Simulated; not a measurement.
**YMg: enthalpy under pressure, worked through**

Computed with DFT PBEsol, scalar-relativistic, plane waves, PAW. Settings: 420 eV cutoff, 12×12×12 k-mesh, Gaussian smearing of 0.10 eV, no spin polarisation.

Starting point, cell and atoms relaxed:

```yaml
crystal:
  lattice:
    - [3.75990, 0.00000, 0.00000]
    - [0.00000, 3.75990, 0.00000]
    - [0.00000, 0.00000, 3.75990]
  atoms:
    - { symbol: Y, position: [0.50000, 0.50000, 0.50000] }
    - { symbol: Mg, position: [0.00000, 0.00000, 0.00000] }
```

Cell and atoms were relaxed at each target pressure within the start's symmetry (Pm-3m), at zero temperature; other phases can be more stable under pressure. H = E + PV with P the target; E is the free energy at the smearing used, whose derivative the pressure is, per atom and counted from zero pressure. The mesh named is that at zero pressure; some other pressures ran on another.

```
P (GPa) V (Å³/atom) E − E0 (meV) H − H0 (meV)
      0       26.577           0.0           0.0
      1       25.953           1.9         163.9
      4       24.486          24.5         635.8
     12       21.748         155.6        1784.5
     25       19.117         450.4        3433.3
     50       16.189        1112.2        6164.5
     90       13.618        2202.4        9852.0
```

Problem. Thermodynamics gives dH/dP = V along a relaxed path. Integrate V over P by the trapezoid rule and compare with the computed enthalpies.

Solution. With 1 eV/Å³ = 160.22 GPa, each step adds the mean volume times ΔP / 160.22:
```csv
P (GPa),∫V dP (meV),H − H0 (meV),difference (meV)
1,163.9,163.9,0.0
4,636.2,635.8,0.3
12,1790.5,1784.5,6.0
25,3448.3,3433.3,15.0
50,6202.9,6164.5,38.4
90,9923.7,9852.0,71.7
```

V(P) curves upward, so the trapezoid rule runs high; integrating a smooth curve through the same points puts that excess at about 69.8 meV at 90 GPa, against the 71.7 meV found.

Problem. At 90 GPa, how much of the enthalpy change is stored energy and how much is the PV term?

Solution. E rises by 2202 meV/atom and PV is 90 × 13.618 / 160.22 = 7650 meV/atom, so PV makes 78 % of ΔH. So between rival structures at high pressure a small difference in volume can outweigh the difference in energy: 1 % of this volume is worth 76.5 meV/atom at this pressure.

Problem. What bulk modulus do the lowest pressures give?

Solution. From the pressures that the runs reached, -0.98 GPa (27.187 Å³) and 1.04 GPa (25.953 Å³), B = −ΔP/Δln V = 2.02 / 0.0465 = 43 GPa, a mean over that range.

Cost: 8 of the runs behind this (inputs of 2 atoms) needed 9.3 to 21 s of wall time each (median 15 s), on one thread (processor not recorded). For example: PBEsol cell relaxation, 15 s. Launch command: `dft run input.yaml --threads 1 --pin off --max-ram 1331MiB --backend cpu --events-out ev --progress --plain --runs-dir out`. The program was a development build.
